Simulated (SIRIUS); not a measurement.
Wanted: the native input for a SIRIUS 7.10.0 run.

```
Task                                        : single point
Functional                                  : AM05
Potentials or basis                         : PseudoDojo 0.4.1 PBE standard (scalar relativistic)
Cutoff                                      : 1152 eV
Density cutoff                              : 4606 eV
k mesh                                      : 7 × 7 × 5
Occupations                                 : fermi-dirac, width 0.05 eV
Spin                                        : no spin polarisation
Libxc names                                 : ["XC_GGA_X_AM05", "XC_GGA_C_AM05"]
Energy tol                                  : 1e-08 Ha
Density tol                                 : 1e-06
Mixer                                       : anderson
Mixing beta                                 : 0.7
Max scf                                     : 100
Radial cutoff for the potentials' integrals : 6.5 bohr
```

Crystal: TiSi.

```
Ti Si
1.0
     1.81618   -2.11762    0.00000
     1.81618    2.11762    0.00000
     0.00000    0.00000    3.80393
Ti Si
1 1
Direct
  0.50000 0.50000 0.00000
  0.00000 0.00000 0.50000
```

The cell comes from a database or a generator and needn't be the stable form of this composition.

These files were run (other wordings do the same):

sirius.json

```json
{
  "control": {
    "processing_unit": "cpu",
    "verbosity": 2,
    "num_bands_to_print": 15,
    "print_forces": true,
    "print_stress": true
  },
  "parameters": {
    "electronic_structure_method": "pseudopotential",
    "xc_functionals": ["XC_GGA_X_AM05", "XC_GGA_C_AM05"],
    "gk_cutoff": 9.2,
    "pw_cutoff": 18.4,
    "ngridk": [7, 7, 5],
    "shiftk": [0, 0, 0],
    "smearing": "fermi_dirac",
    "smearing_width": 0.0018374661,
    "num_bands": 15,
    "num_mag_dims": 0,
    "num_dft_iter": 100,
    "energy_tol": 1e-08,
    "density_tol": 1e-06
  },
  "iterative_solver": {
    "type": "davidson",
    "min_tolerance": 1e-09,
    "tolerance_scale": [0.1, 0.25]
  },
  "mixer": {
    "type": "anderson",
    "beta": 0.7,
    "max_history": 8
  },
  "settings": {
    "tol_ne": 1e-10,
    "pseudo_grid_cutoff": 6.5
  },
  "unit_cell": {
    "lattice_vectors": [
      [3.432079013571, -4.001729394935, 0.0],
      [3.432079013571, 4.001729394935, 0.0],
      [0.0, 0.0, 7.188393456152]
    ],
    "atom_coordinate_units": "lattice",
    "atom_types": ["Ti", "Si"],
    "atom_files": {
      "Si": "Si.json",
      "Ti": "Ti.json"
    },
    "atoms": {
      "Ti": [
        [0.5, 0.5, 0.0]
      ],
      "Si": [
        [0.0, 0.0, 0.5]
      ]
    }
  }
}
```

Potentials or basis: PseudoDojo 0.4.1 PBE standard (scalar relativistic).

Command:

```console
$ upf_to_json Si.upf
$ upf_to_json Ti.upf
$ OMP_NUM_THREADS=1 sirius.scf --input=sirius.json --output=out.json --task=0
```

It gave:

```json
{
  "Pressure": "-4.9 GPa",
  "Band gap on the k mesh": "none (metal or under the smearing width)"
}
```

Caveat: the potentials were made for another functional, which shifts forces and pressure.

Wall time 30 s on 1 thread of Arm Neoverse V2, on a shared host, peak memory 0.42 GiB.
